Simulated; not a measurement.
## A vibration from a frozen displacement in NaYSe$_{2}$

All numbers below come from DFT PBE, scalar-relativistic, plane waves, PAW. Cutoff 420 eV, Γ-centred 9×9×9 k-points, Gaussian smearing of 0.05 eV. No spin polarisation. Energies are free energies at this smearing, counted from the undisturbed cell; pressure is positive in compression.

Zero of the scan (as given, not relaxed at this level; it stands at 0.8 GPa, and it needn't be the usual structure):

```xyz
4
Lattice="2.0619 1.1904 6.9222 -2.0619 1.1904 6.9222 0.0000 -2.3808 6.9222" Properties=species:S:1:pos:R:3 pbc="T T T"
Na    0.0000    0.0000    0.0000
Y     0.0000    0.0000   10.3832
Se    0.0000    0.0000   15.6986
Se    0.0000    0.0000    5.0678
```

Every Na atom is moved by x along the Cartesian unit vector (0.000, -0.789, 0.614); the cell and all other atoms stay fixed. The cell's volume is 101.94 Å³; the moved atoms weigh 22.990 u together and the others 246.848 u.

```csv
x (Å),ΔE (meV/cell),total force on the moved atoms along the move (eV/Å),pressure (GPa)
-0.1000,8.19,0.1660,0.7986
-0.0500,2.03,0.0813,0.7663
0.0000,0.00,0.0000,0.7557
0.0750,4.58,-0.1230,0.7797
```

**Question.** What frequency belongs to this motion?

**Answer.** The force constant is k = −dF/dx = 1.632 eV/Å², from the parabola through x = -0.0500, 0 and 0.0750. In every cell the moved atoms swing against the rest, so the mass is μ = m₁m₂/(m₁ + m₂) = 21.031 u, and ν̃ = 521.5 cm⁻¹ × √(|k|/μ) = 145 cm⁻¹. The pattern needn't be a normal mode: ν̃² is then a weighted mean of the squared nonzero frequencies at the zone centre of this cell, taken without macroscopic field, so it lies between the lowest and the highest of them.

**Question.** How far does the harmonic law reach?

**Answer.** At x = -0.100 Å, kx²/2 = 8.16 meV against the computed 8.19 meV (+0.4 %): the well is still close to harmonic there.

Timing: 4 of the runs behind this (PBE single point; inputs of 4 atoms) needed 3.9 to 15 s of wall time each, on one thread (processor not recorded). The program was a development build.
